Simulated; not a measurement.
# Li3Zn: what symmetry allows forces and stress to be

```
Li Zn
1.0
     0.04621    3.19993    3.19889
     3.18915    0.02953    3.21557
     3.17192    3.19939    0.04675
Li Zn
3 1
Direct
  0.25540 0.27375 0.21340
  0.74460 0.72625 0.78660
  0.50000 0.50000 0.50000
  0.00000 0.00000 0.00000
```

The calculation used an electronic-structure code, DFT PBE, scalar-relativistic, plane waves, PAW.

Settings: cutoff 420 eV, Γ-centred mesh 10×10×10 on the computed 4-atom cell, Gaussian smearing of 0.10 eV; no spin polarisation.

This distorted cell has space group P-1, with 2 operations.

Question: Without a calculation: in which directions can each atom feel a force?

Answer: A force must be left unchanged by every operation that keeps its atom in place, so it lies in the space that those operations leave fixed. Atoms that the group maps onto each other feel forces of one size.
| atom | site symmetry | operations at the site | equivalent to atom | allowed force (Cartesian) |
| --- | --- | --- | --- | --- |
| Li1 | 1 | 1 | 1 | any direction |
| Li2 | 1 | 1 | 1 | any direction |
| Li3 | -1 | 2 | 3 | none |
| Zn4 | -1 | 2 | 4 | none |

That leaves 3 independent force components of 12. A relaxation in this cell that keeps the symmetry moves the atoms in these directions alone.

Question: And the stress tensor?

Answer: It must be invariant under the point group, which leaves 6 independent components.

Question: Do the computed values obey this?

Answer: Yes. Forces (eV/Å):
```
Li1  0.112  0.291 -0.273
Li2 -0.112 -0.291  0.273
Li3  0.000  0.000  0.000
Zn4  0.000  0.000  0.000
```

Stress (GPa, compression positive, xx yy zz yz xz xy): 0.89 0.92 0.85 -0.30 -0.43 -0.10. The program imposes the same operations on density, forces and stress, so this confirms the analysis and is no independent test of the calculation.

The PBE single point behind this (4 atoms in its input) took 59 s of wall time on one thread (processor not recorded). Launch command: `dft run input.yaml --threads 1 --pin off --max-ram 1331MiB --backend cpu --events-out ev --progress --plain --runs-dir out`. The program was a development build.
